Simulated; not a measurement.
## CoSi: moving Co off its site

CoSi, P2_13, a = 4.431 Å. The program: PBE, PAW, 420 eV, Γ-centred 10×10×10 mesh on 8 atoms, Gaussian smearing 0.15 eV; no spin polarisation.

```
CELL_PARAMETERS angstrom
4.43085 0.00000 0.00000
0.00000 4.43085 0.00000
0.00000 0.00000 4.43085
ATOMIC_POSITIONS crystal
Co 0.14502 0.14502 0.14502
Co 0.35498 0.85498 0.64502
Co 0.64502 0.35498 0.85498
Co 0.85498 0.64502 0.35498
Si 0.84316 0.84316 0.84316
Si 0.65684 0.15684 0.34316
Si 0.34316 0.65684 0.15684
Si 0.15684 0.34316 0.65684
```

Atom 1 (Co) moves by x along the unit vector (0.341, -0.472, -0.813), with its periodic images; all else is held. y is the free energy of the cell over the start, F the force along the path summed over the moved atoms.

```tsv
x (Å)	y (meV)	F (eV/Å)
-0.200	248.7	2.54
-0.100	61.2	1.23
0.000	0.0	0.00
0.050	15.2	-0.61
0.150	?	?
0.200	247.2	-2.52
```

Question: Fit y = c2 x² + c3 x³ + c4 x⁴ to the energies of the other rows, give the force constant, and predict energy and force of the missing row.

Answer: Least squares on the rows shown. y = 6080.9 x² − 93.780 x³ + 2946.9 x⁴. The force constant is 2 c2 = 12.2 eV/Å² (for all images moving together, not for a lone atom). The force −dy/dx at the missing row is -1.86 eV/Å (computed -1.86). At x = 0.150 the fit asked for gives 138.0 meV. The run gave 138.0 meV, the same to the digits shown.

Cost: 6 runs of about 13 core-minutes in all, on Intel Xeon Platinum 8259CL (Skylake/Cascade Lake) (shared hosts).